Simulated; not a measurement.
## Permittivity against band gap in insulators

Plane-wave DFT, PBEsol, scalar-relativistic PAW potentials, cutoff 420 eV, no spin-orbit coupling; no spin polarisation. Relaxed crystals; ε∞, Born charges and zone-centre modes by linear response, the static permittivity ε0 as ε∞ plus the sum over polar modes (harmonic, 0 K, means of the diagonal; stability checked at Γ only), gaps on the k mesh. A strong mode gives over 5 % of ε0 − ε∞. A star marks a structure that wasn't matched here to a measured phase, so it may never have been made and needn't be stable; unstarred phases aren't always the most stable ones.

| crystal | k mesh | gap (eV) | ε∞ | largest Born charge (e) | lowest strong polar mode (cm⁻¹) |
| --- | --- | --- | --- | --- | --- |
| YOF (R-3m) | 6×6×6 | 4.96 | 3.48 | 3.69 | 227 |
| BaF₂ (Fm-3m) | 6×6×6 | 6.86 | 2.42 | 2.62 | 180 |
| BN (F-43m) | 12×12×12 | 4.30 | 4.63 | 1.90 | 1047 |
| AlGa₃N₄ (Pm)* | 6×8×6 | 2.36 | 5.50 | 2.68 | 547 |
| Ta₂O₅ (C2/c) | 6×6×4 | 3.18 | 5.66 | 7.21 | 194 |

Order these by static permittivity, and say what decides it.

Ta₂O₅ (C2/c) 32.5, YOF (R-3m) 13.0, AlGa₃N₄ (Pm)* 9.9, BaF₂ (Fm-3m) 8.5, BN (F-43m) 6.9. The lattice part ε0 − ε∞ is a sum over polar modes of terms that go as (mode charge)²/(Mω² V), with M the moving mass and V the cell volume. Mω² is the mode's spring constant, so weak springs, large Born charges and dense packing raise it. It is largest in Ta₂O₅ (C2/c) (26.8), although BaF₂ (Fm-3m) has the lowest strong polar mode: frequency alone doesn't decide, since heavy atoms lower it without weakening the springs, and small charges or a roomy cell weaken the response.

How thick may each film be at an equivalent oxide thickness of 1 nm, and which holds back direct tunnelling best?

A film of permittivity κ = ε0 and thickness t has the capacitance of SiO₂ (κ = 3.9) of thickness t × 3.9/κ, so t = κ/3.9 nm: YOF (R-3m) 3.3 nm, BaF₂ (Fm-3m) 2.2 nm, BN (F-43m) 1.8 nm, AlGa₃N₄ (Pm)* 2.5 nm, Ta₂O₅ (C2/c) 8.3 nm. The tunnelling current falls as exp(−2t√(2m*Φ)/ħ), so at fixed capacitance the exponent goes as κ√(m*Φ). Band offsets and tunnelling masses weren't computed; with a barrier in proportion to the gap and equal masses the measure is κ√E_g: Ta₂O₅ (C2/c) 58, YOF (R-3m) 29, BaF₂ (Fm-3m) 22, AlGa₃N₄ (Pm)* 15, BN (F-43m) 14. By it Ta₂O₅ (C2/c) leads, with the highest κ too. A real choice also needs offsets of over 1 eV to both bands of the channel, stability against it, and few traps; Kohn–Sham gaps are too small and ε∞ somewhat too large, and films are often amorphous or of another phase. Values over 25 (Ta₂O₅ (C2/c)) rest on soft modes, whose harmonic frequency hangs on volume and functional, and can be off by tens of per cent or more; films over some 5 nm leak through traps and over the barrier rather than by direct tunnelling, and let the drain field fringe into a short channel.

Cost: about 110 core-minutes for the runs cited, on Arm Neoverse V1, Intel Xeon 6975P-C (Granite Rapids), Intel Xeon Processor @ 2.50GHz (Skylake/Cascade Lake) (shared hosts).